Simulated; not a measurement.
# HgSe (F-43m): settings compared, part 2 of 2

The steps go on from the part before.

## (6) Single point, PBEsol+D3(BJ), 27.51 Å³/atom (volume scaled by 0.98)

File input.yaml:

```yaml
crystal:
  lattice:
    - [0.0, 3.0186034123, 3.0186034123]
    - [3.0186034123, 0.0, 3.0186034123]
    - [3.0186034123, 3.0186034123, 0.0]
  atoms:
    - { symbol: Hg, position: [0.0, 0.0, 0.0] }
    - { symbol: Se, position: [0.75, 0.75, 0.75] }
hamiltonian:
  xc: pbesol
  pseudopotentials: { kind: paw }
  dispersion: d3bj
kpoints:
  mp_grid: { grid: [8, 8, 8] }
scf:
  occupations: { method: fermi_dirac, width: 0.05 }
output:
  forces: true
  stress: true
  eigenvalues: true
```

Potentials or basis: built-in PAW.

On the command line:

```sh
dft run input.yaml --threads 2 --pin off --max-ram 5120MiB --backend cpu --events-out ev --progress --plain --runs-dir out
```

Run time: 1.4 s. Hardware: 2 threads of Arm Neoverse V2, shared host; peak memory 0.34 GiB.

The run converged. Its results:

```
Free energy            : -19093.2470 eV
Pressure               : 0.9 GPa
Band gap on the k mesh : none (metal or under the smearing width)
```

Caveat: pairwise dispersion overbinds metals, which lowers pressure and volume; the PAW data sets come from PBE, with cores solved anew for the run's functional, which leaves a small shift of forces and pressure.

## (7) Single point, PBEsol+D3(BJ), 28.07 Å³/atom

Changes to input.yaml since step 6:

```diff
@@ -2,5 +2,5 @@
   lattice:
-    - [0.0, 3.0186034123, 3.0186034123]
-    - [3.0186034123, 0.0, 3.0186034123]
-    - [3.0186034123, 3.0186034123, 0.0]
+    - [0.0, 3.039, 3.039]
+    - [3.039, 0.0, 3.039]
+    - [3.039, 3.039, 0.0]
   atoms:
```

On the command line:

```sh
dft run input.yaml --threads 2 --pin off --max-ram 5120MiB --backend cpu --events-out ev --progress --plain --runs-dir out
```

Run time: 1.4 s. Hardware: 2 threads of Arm Neoverse V2, shared host; peak memory 0.33 GiB.

It converged, with:

| Item | Value |
| --- | --- |
| Free energy | -19093.2492 eV |
| Pressure | -0.3 GPa |
| Band gap on the k mesh | none (metal or under the smearing width) |

Caveat: pairwise dispersion overbinds metals, which lowers pressure and volume; the PAW data sets come from PBE, with cores solved anew for the run's functional, which leaves a small shift of forces and pressure.

## (8) Single point, PBEsol+D3(BJ), 28.63 Å³/atom (volume scaled by 1.02)

Changes to input.yaml since step 7:

```diff
@@ -2,5 +2,5 @@
   lattice:
-    - [0.0, 3.039, 3.039]
-    - [3.039, 0.0, 3.039]
-    - [3.039, 3.039, 0.0]
+    - [0.0, 3.0591264144, 3.0591264144]
+    - [3.0591264144, 0.0, 3.0591264144]
+    - [3.0591264144, 3.0591264144, 0.0]
   atoms:
@@ -20 +20,5 @@
   eigenvalues: true
+  write_density: true
+  write_potential: true
+  elf: true
+  volumetric_format: npy
```

On the command line:

```sh
dft run input.yaml --threads 2 --pin off --max-ram 5120MiB --backend cpu --events-out ev --progress --plain --runs-dir out
```

Run time: 1.9 s. Hardware: 2 threads of Arm Neoverse V2, shared host; peak memory 0.34 GiB.

Results (log left out):

- Free energy: -19093.2434 eV
- Pressure: -1.3 GPa
- Band gap on the k mesh: none (metal or under the smearing width)

Caveat: pairwise dispersion overbinds metals, which lowers pressure and volume; the PAW data sets come from PBE, with cores solved anew for the run's functional, which leaves a small shift of forces and pressure.

## (9) Single point, PBEsol+D3(BJ), 29.19 Å³/atom (volume scaled by 1.04)

Changes to input.yaml since step 8:

```diff
@@ -2,5 +2,5 @@
   lattice:
-    - [0.0, 3.0591264144, 3.0591264144]
-    - [3.0591264144, 0.0, 3.0591264144]
-    - [3.0591264144, 3.0591264144, 0.0]
+    - [0.0, 3.0789914282, 3.0789914282]
+    - [3.0789914282, 0.0, 3.0789914282]
+    - [3.0789914282, 3.0789914282, 0.0]
   atoms:
```

Potentials or basis: built-in PAW.

On the command line:

```sh
dft run input.yaml --threads 2 --pin off --max-ram 5120MiB --backend cpu --events-out ev --progress --plain --runs-dir out
```

Run time: 1.9 s. Hardware: 2 threads of Arm Neoverse V2, shared host; peak memory 0.35 GiB.

The run converged. Its results:

```yaml
Free_energy: -19093.2308 eV
Pressure: -2.3 GPa
Band_gap_on_the_k_mesh: none (metal or under the smearing width)
```

Caveat: pairwise dispersion overbinds metals, which lowers pressure and volume; the PAW data sets come from PBE, with cores solved anew for the run's functional, which leaves a small shift of forces and pressure.

## (10) Single point, PBEsol+D3(BJ), 29.75 Å³/atom (volume scaled by 1.06)

File input.yaml:

```yaml
crystal:
  lattice:
    - [0.0, 3.0986033673, 3.0986033673]
    - [3.0986033673, 0.0, 3.0986033673]
    - [3.0986033673, 3.0986033673, 0.0]
  atoms:
    - { symbol: Hg, position: [0.0, 0.0, 0.0] }
    - { symbol: Se, position: [0.75, 0.75, 0.75] }
hamiltonian:
  xc: pbesol
  pseudopotentials: { kind: paw }
  dispersion: d3bj
kpoints:
  mp_grid: { grid: [8, 8, 8] }
scf:
  occupations: { method: fermi_dirac, width: 0.05 }
output:
  forces: true
  stress: true
  eigenvalues: true
```

On the command line:

```sh
dft run input.yaml --threads 2 --pin off --max-ram 5120MiB --backend cpu --events-out ev --progress --plain --runs-dir out
```

Wall time 1.4 s (2 threads of Arm Neoverse V2, shared host); peak memory 0.34 GiB.

Results (log left out):

```
Free energy            : -19093.2121 eV
Pressure               : -3.1 GPa
Band gap on the k mesh : none (metal or under the smearing width)
```

Caveat: pairwise dispersion overbinds metals, which lowers pressure and volume; the PAW data sets come from PBE, with cores solved anew for the run's functional, which leaves a small shift of forces and pressure.

## (11) Equation of state, PBEsol+D3(BJ)

Potentials or basis: built-in PAW.

This step only gathers the single runs of the series.

Results:

```yaml
Equilibrium_volume: 27.93 Å³/atom
Bulk_modulus: 57 GPa
Pressure_derivative_of_the_bulk_modulus: 5.0
```

Energy against volume, from the lowest point:
```tsv
volume (Å³/atom)	energy (meV/atom)
26.383	16.93
26.944	6.50
27.505	1.06
28.067	0.00
28.628	2.86
29.189	9.16
29.751	18.53
```

## (12) The runs side by side

| task | level | spin | k mesh | atoms under strain | points for each segment of the path | gap on the mesh (eV) | pressure (GPa) |
| --- | --- | --- | --- | --- | --- | --- | --- |
| elastic constants | LDA | off | 6 × 6 × 6 | relaxed | - | none | -0.4 |
| band structure | PBE | SOC, no magnetisation | 8 × 8 × 8 | - | 14 | none | 4.1 |
| equation of state | PBEsol+D3(BJ) | off | 8 × 8 × 8 | - | - | - | - |

Alike in all rows: potentials or basis built-in PAW; cell as given; cutoff (eV) 420; smearing fermi-dirac 0.05 eV.

Caveats: elastic constants of metals need much finer meshes, so these are rough (some runs); the PAW data sets come from PBE, with cores solved anew for the run's functional, which leaves a small shift of forces and pressure (some runs).

Total energies depend on the potentials used, so only differences within one code and one set of settings carry meaning.

## (13) Against experiment

Step 11. Measured bulk modulus of HgSe: 51.6 GPa (quoted in “The pseudo-binary mercury chalcogenide alloy HgSe0.7S0.3 at high pressure: a mechanism of the zinc blende/cinnabar reconstructive phase transition”, 2002, arxiv:cond-mat/0209548). This calculation gives 57 GPa (+10.5 %). The fit is for a static lattice scaled at fixed shape and fixed fractional positions.
